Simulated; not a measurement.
## Several inputs for In2O3

Cell: a structure deposited in the COD, atoms as given.

Space group R-3c:H (No. 167); a = 5.4870, c = 14.5100 Å, γ = 120.00°.

| site | Wyckoff | site symmetry | x | y | z |
| --- | --- | --- | --- | --- | --- |
| In | 12c | 3. | 0.0000 | 0.0000 | 0.3573 |
| O | 18e | .2 | 0.9647 | 0.3333 | 0.5833 |

One atom of each set is listed; the run and its k-mesh use a cell of 10 atoms with edges of 5.78, 5.78, 5.78 Å.

Reference run. Level of theory: DFT, PBE, plane waves and PAW, scalar-relativistic, 420 eV cutoff, Γ-centred 7×7×7 k-points, Fermi–Dirac smearing 0.02 eV.

It gives V_zz (10²¹ V/m²) In 4.85 (η 0.00), O -4.54 (η 0.54). Each of these runs changes the input as listed (caps on SCF iterations aside):

A. scf.convergence.dr2_threshold: not typed → 1e-06; hamiltonian.xc: pbe → pbesol
B. kpoints.mp_grid.grid: [7, 7, 7] → [6, 6, 6]

**Question.** Which of these changes matter for the gradients?

**Answer.** 

```tsv
run	In V_zz (η)	O V_zz (η)	largest change of a gradient tensor, all atoms	note
A	4.84 (0.00)	-4.51 (0.54)	0.04	converged; another functional
B	4.85 (0.00)	-4.54 (0.54)	0.00	converged; mesh coarser than the reference's
```

Run A moves them most, on O (V_zz from -4.54 to -4.51).

Run A changes scf.convergence.dr2_threshold, hamiltonian.xc together, so the table can't tell their shares apart.

On the reference run: At this cell the PBE pressure is 8 GPa, so with PBE the cell would grow if it were relaxed. Without spin–orbit coupling (the program notes it for In) the gradients can shift by some per cent, and by up to a factor of two, as the program warns.

Time and hardware: 3 timed runs behind this (inputs of 10 atoms) took 4.2 to 6.5 s of wall time each, on 4 threads of Arm Neoverse V2. Launch command: `dft run input.yaml --threads 4 --pin off --max-ram 8192MiB --backend cpu --events-out ev --progress --plain --runs-dir out`. The hosts were shared, and the program was a development build.
